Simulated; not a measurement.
SiO2 under strain — electric field gradients

The cell is a measured structure from the Crystallography Open Database (COD), relaxed with PBE at fixed cell and then changed (z compressed by 1 %, ions relaxed).

```xyz
9
Lattice="4.9164 0.0000 0.0000 -2.4582 4.2577 0.0000 0.0000 0.0000 5.3543" Properties=species:S:1:pos:R:3 pbc="T T T"
Si    2.2830    0.0000    3.5695
Si   -1.1415    1.9771    1.7848
Si    1.3167    2.2806    0.0000
O     1.3341    1.1757    4.1604
O     3.2311    0.5676    2.3756
O     2.8093    2.5145    0.5908
O     0.3511    1.7432    1.1939
O    -1.1240    3.0820    2.9787
O     0.7730    3.6901    4.7635
```

Sites (sets of like atoms) are named by element and the number of their first atom in this list.

Method: Kohn–Sham DFT, PBE, plane waves and PAW, scalar-relativistic, 420 eV cutoff, Γ-centred 7×7×6 k-points, Fermi–Dirac smearing 0.02 eV.

C_Q = eQV_zz/h, which is 24.18 MHz for Q = 1 b and V_zz = 10²¹ V/m²; η = (V_xx − V_yy)/V_zz.

¹⁷O: I = 5/2, Q = -25.58 mb. Q values from Pyykkö, Mol. Phys. 116, 1328 (2018).

```
site  atoms (order as listed)                      first shell  V_zz (10²¹ V/m²)     η  C_Q (MHz)
  Si                  1, 2, 3               4 O at 1.62–1.63 Å              0.57  0.92          –
   O         4, 5, 6, 7, 8, 9  2 Si at 1.62–1.63 Å, angle 140°              9.26  0.26      -5.73
```

At O V_zz runs parallel to the line that joins its two neighbours (within 1°).

Si has no stable isotope with a ground-state quadrupole moment in the table, so no C_Q is given.

The relaxation (4 steps) took 17 s of wall time (59 s of CPU time) and 0.55 GiB at its peak, on 4 threads of Intel Xeon Platinum 8259CL CPU @ 2.50GHz (Skylake/Cascade Lake) (x86_64; 16 cores open to the job, memory cap 8.0 GiB, no GPU), a shared host with a load of 0.7 a core.
